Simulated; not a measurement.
# TiAu: the effect of functional

Crystal: TiAu.

```
Au Ti
1.0
     3.29682    0.00000    0.00000
     0.00000    3.29682    0.00000
     0.00000    0.00000    3.29682
Au Ti
1 1
Direct
  0.00000 0.00000 0.00000
  0.50000 0.50000 0.50000
```

Measurements of this composition are mostly on another form, of space group No. 51.

The cell isn't the ideal one: volume scaled by 1.04.

Alike in all runs:

| Quantity | Value |
| --- | --- |
| Program | unnamed code |
| Task | single point |
| Potentials or basis | built-in PAW |
| k mesh | 8 × 8 × 8 |
| Occupations | fermi-dirac, width 0.05 eV |
| Spin | no spin polarisation |

```csv
functional,cutoff,pressure (GPa)
LDA,420 eV (not typed: the program's choice for these potentials),?
PBEsol,420 eV (not typed: the program's choice for these potentials),-9.8
r2SCAN,500 eV (not typed: the program's choice for these potentials),-7.0
```

**Question.** What does the run with functional LDA give?

**Answer.** Pressure -13.7 GPa.

Caveats: the PAW data sets come from PBE, with cores solved anew for the run's functional, which leaves a small shift of forces and pressure.

Wall-clock times with 2 atoms in the input: LDA single point, 0.47 s; PBEsol single point, 0.52 s; r2SCAN single point, 1.3 s. They ran on 2 threads of AMD EPYC 9R45 (Zen 5). The times give a sense of scale, and aren't a controlled comparison. The hosts were shared, so the times are rough. The program was a development build.
